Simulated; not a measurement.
KI:

```
I K
1.0
     0.00000    3.53277    3.53277
     3.53277    0.00000    3.53277
     3.53277    3.53277    0.00000
I K
1 1
Cartesian
  3.5328 3.5328 3.5328
  0.0000 0.0000 0.0000
```

| Item | Value |
| --- | --- |
| Program | unnamed code |
| Task | relaxation of cell and atoms |
| Functional | RPBE |
| Dispersion | D3(BJ) |
| Potentials or basis | built-in PAW |
| Cutoff | 420 eV (not typed: the program's choice for these potentials) |
| k mesh | 7 × 7 × 7 |
| Occupations | fermi-dirac, width 0.05 eV |
| Spin | no spin polarisation |

At the start: volume 44.09 Å³/atom.

Task: Where does the relaxation end?

Result: It ends after 6 steps and the volume is 31.54 Å³/atom (-28.5 %); space group Fm-3m (No. 225, to 0.05 Å).

The path:
| step | energy change (eV) | largest force (eV/Å) | volume (Å³) |
| --- | --- | --- | --- |
| 1 | 0.0000 | 0.0000 | 88.18 |
| 2 | -0.3142 | 0.0000 | 76.04 |
| 3 | -0.4869 | 0.0000 | 64.95 |
| 4 | -0.4908 | 0.0000 | 62.25 |
| 5 | -0.4919 | 0.0000 | 63.09 |
| 6 | -0.4911 | 0.0000 | 63.09 |

Final structure:
```
I K
1.0
     0.00000    3.15965    3.15965
     3.15965    0.00000    3.15965
     3.15965    3.15965    0.00000
I K
1 1
Direct
  0.50000 0.50000 0.50000
  0.00000 0.00000 0.00000
```

Caveat: the volume moved by over 15 %; the plane-wave basis is chosen anew once the cell has moved, so the energies of steps on either side of that aren't comparable; the PAW data sets come from PBE, with cores solved anew for the run's functional, which leaves a small shift of forces and pressure.

The RPBE+D3(BJ) cell relaxation behind this (2 atoms in its input) took 6.9 s (wall time) on 2 threads of Arm Neoverse V1, with a peak memory of 0.35 GiB. The command was `dft run input.yaml --threads 2 --pin off --max-ram 5632MiB --backend cpu --events-out ev --progress --plain --runs-dir out`. The host was shared, and the program was a development build.
